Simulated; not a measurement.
**PtS: the effect of functional**

Crystal: PtS.

```
CELL_PARAMETERS angstrom
3.44723 0.00000 0.00000
0.00000 3.44723 0.00000
0.00000 0.00000 6.03363
ATOMIC_POSITIONS crystal
Pt 0.00000 0.50000 0.00000
Pt 0.50000 0.00000 0.50000
S 0.00000 0.00000 0.25000
S 0.00000 0.00000 0.75000
```

The cell comes from a database or a generator and needn't be the stable form of this composition.

The cell isn't the ideal one: volume scaled by 0.96.

Alike in all runs:

* Program: an electronic-structure code
* Task: single point
* Potentials or basis: all-electron LAPW, scalar-relativistic
* Cutoff: 291 eV (chosen from the basis error)
* Basis error allowed: 0.002 eV/atom
* k mesh: 8 × 8 × 5
* Occupations: fermi-dirac, width 0.05 eV
* Spin: no spin polarisation

| functional | gap on the mesh (eV) | pressure (GPa) |
| --- | --- | --- |
| LDA | 0.60 | 0.4 |
| PBEsol | 0.64 | 3.6 |
| r2SCAN | ? | ? |

Q: What does the run with functional r2SCAN give?

A: gap on the mesh 1.01 eV; pressure 6.9 GPa.

Caveats: spin-orbit coupling is left out, which moves the levels of the heavy elements; an odd mesh through Γ misses points on the zone boundary, where band edges often lie.

Wall time of the runs with 4 atoms in the input: LDA single point, 27 s; PBEsol single point, 27 s; r2SCAN single point, 30 s. They ran on 2 threads of Arm Neoverse V2. This isn't a like-for-like benchmark. The hosts were shared, so the times are rough. The program was a development build.
